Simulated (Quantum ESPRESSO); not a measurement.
# MoP (P-6m2) in Quantum ESPRESSO: reference runs, part 2 of 2

Quantum ESPRESSO 7.5. Earlier steps stand in the parts before.

### 3 Single point, PBE (atoms moved at random, drawn with an rms of 0.05 Å)

The input, pw.in:

```
&CONTROL
  calculation = 'scf'
  prefix = 'pwscf'
  outdir = './tmp'
  pseudo_dir = './pseudo'
  tprnfor = .true.
  tstress = .true.
  disk_io = 'nowf'
/
&SYSTEM
  ibrav = 0
  nat = 2
  ntyp = 2
  ecutwfc = 60
  ecutrho = 440
  nbnd = 16
  occupations = 'smearing'
  smearing = 'fd'
  degauss = 0.00367493
/
&ELECTRONS
  conv_thr = 4d-10
  electron_maxstep = 120
  mixing_beta = 0.5
/
ATOMIC_SPECIES
Mo    95.9500 Mo_ONCV_PBE-1.0.oncvpsp.upf
P     30.9738 P.pbe-n-rrkjus_psl.1.0.0.UPF
CELL_PARAMETERS angstrom
   3.2230000000    0.0000000000    0.0000000000
  -1.6115000000    2.7911998764    0.0000000000
   0.0000000000    0.0000000000    3.1910000000
ATOMIC_POSITIONS crystal
Mo    -0.0042880000    0.0061000000    0.0014200000
P      0.3225830000    0.6739460000    0.4901150000
K_POINTS automatic
10 10 8 0 0 0
```

Potentials or basis: SSSP 1.3 efficiency PBE.

On the command line:

```bash
OMP_NUM_THREADS=1 pw.x -in pw.in > pw.out
```

pw.out:

```text
This program is part of the open-source Quantum ESPRESSO suite
     for quantum simulation of materials; please cite
         "P. Giannozzi et al., J. Phys.:Condens. Matter 21 395502 (2009);
         "P. Giannozzi et al., J. Phys.:Condens. Matter 29 465901 (2017);
         "P. Giannozzi et al., J. Chem. Phys. 152 154105 (2020);
     in publications or presentations arising from this work. More details at

     Subspace diagonalization in iterative solution of the eigenvalue problem:
     a serial algorithm will be used

     G-vector sticks info
     --------------------
     sticks:   dense  smooth     PW     G-vecs:    dense   smooth      PW
     Sum        1135     613    187                30227    12101    2063

     Using Slab Decomposition

     bravais-lattice index     =            0
     lattice parameter (alat)  =       6.0906  a.u.
     unit-cell volume          =     193.7201 (a.u.)^3
     number of atoms/cell      =            2
     number of atomic types    =            2
     number of electrons       =        19.00
     number of Kohn-Sham states=           16
     kinetic-energy cutoff     =      60.0000  Ry
     charge density cutoff     =     440.0000  Ry
     scf convergence threshold =      4.0E-10
     mixing beta               =       0.5000
     number of iterations used =            8  plain     mixing
     Exchange-correlation= PBE
                           (   1   4   3   4   0   0   0)

     celldm(1)=   6.090587  celldm(2)=   0.000000  celldm(3)=   0.000000
     celldm(4)=   0.000000  celldm(5)=   0.000000  celldm(6)=   0.000000

     crystal axes: (cart. coord. in units of alat)
               a(1) = (   1.000000   0.000000   0.000000 )
               a(2) = (  -0.500000   0.866025   0.000000 )
               a(3) = (   0.000000   0.000000   0.990071 )

     reciprocal axes: (cart. coord. in units 2 pi/alat)
               b(1) = (  1.000000  0.577350 -0.000000 )
               b(2) = (  0.000000  1.154701  0.000000 )
               b(3) = (  0.000000 -0.000000  1.010028 )

     PseudoPot. # 1 for Mo read from file:
     Mo_ONCV_PBE-1.0.oncvpsp.upf
     Pseudo is Norm-conserving, Zval = 14.0
     Generated using ONCVPSP code by D. R. Hamann
     Using radial grid of 1526 points,  6 beta functions with:
                l(1) =   0
                l(2) =   0
                l(3) =   1
                l(4) =   1
                l(5) =   2
                l(6) =   2

     PseudoPot. # 2 for P  read from file:
     P.pbe-n-rrkjus_psl.1.0.0.UPF
     Pseudo is Ultrasoft + core correction, Zval =  5.0
     Generated using "atomic" code by A. Dal Corso  v.5.1
     Using radial grid of 1147 points,  6 beta functions with:
                l(1) =   0
                l(2) =   0
                l(3) =   1
                l(4) =   1
                l(5) =   2
                l(6) =   2
     Q(r) pseudized with 0 coefficients

     atomic species   valence    mass     pseudopotential
     Mo               14.00    95.95000     Mo( 1.00)
     P                 5.00    30.97380     P ( 1.00)

     No symmetry found

   Cartesian axes

     site n.     atom                  positions (alat units)
         1        Mo     tau(   1) = (  -0.0073380   0.0052828   0.0014059  )
         2        P      tau(   2) = (  -0.0143900   0.5836544   0.4852488  )

     number of k points=   404  Fermi-Dirac smearing, width (Ry)=  0.0037

     Number of k-points >= 100: set verbosity='high' to print them.

     Dense  grid:    30227 G-vectors     FFT dimensions: (  45,  45,  45)

     Smooth grid:    12101 G-vectors     FFT dimensions: (  32,  32,  30)

     Initial potential from superposition of free atoms

     starting charge      18.9989, renormalised to      19.0000
     Starting wfcs are   14 randomized atomic wfcs +    2 random wfcs

     Self-consistent Calculation

     iteration #  1     ecut=    60.00 Ry     beta= 0.50
     Davidson diagonalization with overlap
     ethr =  1.00E-02,  avg # of iterations =  4.2

     Threshold (ethr) on eigenvalues was too large:
     Diagonalizing with lowered threshold

     Davidson diagonalization with overlap
     ethr =  1.19E-04,  avg # of iterations =  3.8

     total energy              =    -151.28777828 Ry
     estimated scf accuracy    <       0.02394899 Ry

     iteration #  2     ecut=    60.00 Ry     beta= 0.50
     Davidson diagonalization with overlap
     ethr =  1.26E-04,  avg # of iterations =  1.6

     total energy              =    -151.28908416 Ry
     estimated scf accuracy    <       0.00568710 Ry

     iteration #  3     ecut=    60.00 Ry     beta= 0.50
     Davidson diagonalization with overlap
     ethr =  2.99E-05,  avg # of iterations =  1.8

     total energy              =    -151.28986267 Ry
     estimated scf accuracy    <       0.00172195 Ry

     iteration #  4     ecut=    60.00 Ry     beta= 0.50
     Davidson diagonalization with overlap
     ethr =  9.06E-06,  avg # of iterations =  1.7

     total energy              =    -151.29005985 Ry
     estimated scf accuracy    <       0.00004221 Ry

     iteration #  5     ecut=    60.00 Ry     beta= 0.50
     Davidson diagonalization with overlap
     ethr =  2.22E-07,  avg # of iterations =  3.0

     total energy              =    -151.29006449 Ry
     estimated scf accuracy    <       0.00000237 Ry

     iteration #  6     ecut=    60.00 Ry     beta= 0.50
     Davidson diagonalization with overlap
     ethr =  1.25E-08,  avg # of iterations =  2.5

     total energy              =    -151.29006495 Ry
     estimated scf accuracy    <       0.00000008 Ry

     iteration #  7     ecut=    60.00 Ry     beta= 0.50
     Davidson diagonalization with overlap
     ethr =  4.20E-10,  avg # of iterations =  2.7

     total energy              =    -151.29006498 Ry
     estimated scf accuracy    <          4.2E-09 Ry

     iteration #  8     ecut=    60.00 Ry     beta= 0.50
     Davidson diagonalization with overlap
     ethr =  2.19E-11,  avg # of iterations =  2.5

     End of self-consistent calculation

     Number of k-points >= 100: set verbosity='high' to print the bands.

     the Fermi energy is    17.3110 ev

!    total energy              =    -151.29006498 Ry
     estimated scf accuracy    <          1.4E-10 Ry
     smearing contrib. (-TS)   =      -0.00032149 Ry
     internal energy E=F+TS    =    -151.28974349 Ry

     The total energy is F=E-TS. E is the sum of the following terms:
     one-electron contribution =     -30.02933770 Ry
     hartree contribution      =      25.37902109 Ry
     xc contribution           =     -20.23474484 Ry
     ewald contribution        =    -126.40468203 Ry

     convergence has been achieved in   8 iterations

     Forces acting on atoms (cartesian axes, Ry/au):

     atom    1 type  1   force =    -0.01281922    0.00203275   -0.01935760
     atom    2 type  2   force =     0.01281922   -0.00203275    0.01935760

     Total force =     0.032960     Total SCF correction =     0.000011

     Computing stress (Cartesian axis) and pressure

          total   stress  (Ry/bohr**3)                   (kbar)     P=       26.59
   0.00020569  -0.00006416   0.00001493           30.26       -9.44        2.20
  -0.00006416   0.00018753  -0.00000259           -9.44       27.59       -0.38
   0.00001493  -0.00000259   0.00014913            2.20       -0.38       21.94

=------------------------------------------------------------------------------=
   JOB DONE.
=------------------------------------------------------------------------------=
```

Hardware: 1 thread of Intel Xeon Platinum 8559C (Emerald Rapids), shared host.

What came out:

```
Free energy            : -2058.4062 eV
Pressure               : 2.7 GPa
Largest force          : 0.599 eV/Å
Band gap on the k mesh : none (metal or under the smearing width)
```

Forces in eV/Å, atoms in the order of the input:
```
Mo  -0.330  0.052 -0.498
P    0.330 -0.052  0.498
```

Levels at points of the mesh, in eV from the Fermi level:
```tsv
k point	band 5	band 6	band 7	band 8	band 9	band 10	band 11	band 12	band 13	band 14
(0.00, 0.00, 0.00)	-13.91	-4.18	-3.32	-3.27	-0.67	0.23	0.33	4.06	4.27	5.62
(0.00, 0.00, -0.50)	-11.47	-7.82	-2.82	-2.62	-1.67	-1.64	1.34	2.85	3.11	7.94
(0.00, -0.50, 0.00)	-11.29	-7.23	-3.92	-3.72	-1.28	-0.39	1.74	2.38	4.64	6.19
(0.00, -0.50, -0.50)	-11.08	-6.14	-5.27	-4.43	-1.02	1.44	1.85	3.56	5.08	6.18
(0.50, -0.50, 0.00)	-11.25	-7.27	-3.99	-3.70	-1.26	-0.35	1.70	2.35	4.77	6.16
(-0.50, 0.00, 0.00)	-11.31	-7.21	-3.88	-3.73	-1.29	-0.42	1.76	2.39	4.56	6.21
(0.50, -0.50, -0.50)	-11.13	-6.09	-5.23	-4.38	-1.06	1.46	1.85	3.59	5.06	6.19
(-0.50, 0.00, -0.50)	-11.05	-6.17	-5.30	-4.46	-1.00	1.44	1.85	3.56	5.08	6.21
```
